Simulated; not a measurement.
Runs of the program on AlAs. The structure is cubic, space group F-43m (No. 216). The conventional cell has a = 5.661 Å, b = 5.661 Å, c = 5.661 Å, α = 90.00°, β = 90.00°, γ = 90.00°. Around As (site symmetry -43m) lie 4 Al at 2.45 Å. Al (site symmetry -43m) is surrounded by 4 As at 2.45 Å.

```tsv
task	level	potentials or basis	spin	cell	k mesh	cutoff (eV)	smearing	basis error allowed	gap on the mesh (eV)	pressure (GPa)
single point	PBE	all-electron LAPW, scalar-relativistic	off	as given	5 × 5 × 5	212	fermi-dirac 0.04 eV	0.004 eV/atom	1.65	(a)
relaxation of cell and atoms	PBEsol+D3(BJ)	all-electron LAPW, scalar-relativistic	off	relaxed	8 × 8 × 8	-	fermi-dirac 0.05 eV	0.001 eV/atom	1.29	0.0
single point	PBE	all-electron LAPW, scalar-relativistic	off	as given	8 × 8 × 8	257	gaussian 0.014 eV	0.001 eV/atom	1.44	2.6
elastic constants	LDA	all-electron LAPW, scalar-relativistic	off	as given	6 × 6 × 6	280	fermi-dirac 0.05 eV	0.001 eV/atom	1.34	-1.2
band structure	PBEsol	all-electron LAPW, relativistic spinors	SOC, no magnetisation	as given	6 × 6 × 6	258	fermi-dirac 0.05 eV	0.001 eV/atom	(b)	0.5
single point	PBE	all-electron LAPW, scalar-relativistic	off	as given	8 × 8 × 8	257	gaussian 0.02 eV	0.001 eV/atom	1.44	2.6
single point	PBE	all-electron LAPW, scalar-relativistic	off	as given	8 × 8 × 8	257	gaussian 0.025 eV	0.001 eV/atom	1.44	2.6
```

**Question.** Estimate the missing entries.

**Answer.** (a) 2.7; (b) 1.23.

Caveats: an odd mesh through Γ misses points on the zone boundary, where band edges often lie (some runs).

A k mesh can miss the band edges, and rows without SOC leave out spin-orbit coupling on As.

Wall times with 2 atoms in the input: PBE single point (4 runs), 2.2 to 8 s each; PBEsol+D3(BJ) cell relaxation, 19 s; PBEsol band structure with spin-orbit coupling, 48 s; LDA elastic-constant run, 77 s. They ran on one thread of Arm Neoverse V2. Launch command: `dft run input.yaml --threads 1 --pin off --max-ram 3072MiB --backend cpu --events-out ev --progress --plain --runs-dir out`. This isn't a like-for-like benchmark. The hosts were shared, so the times are rough. The program was a development build.
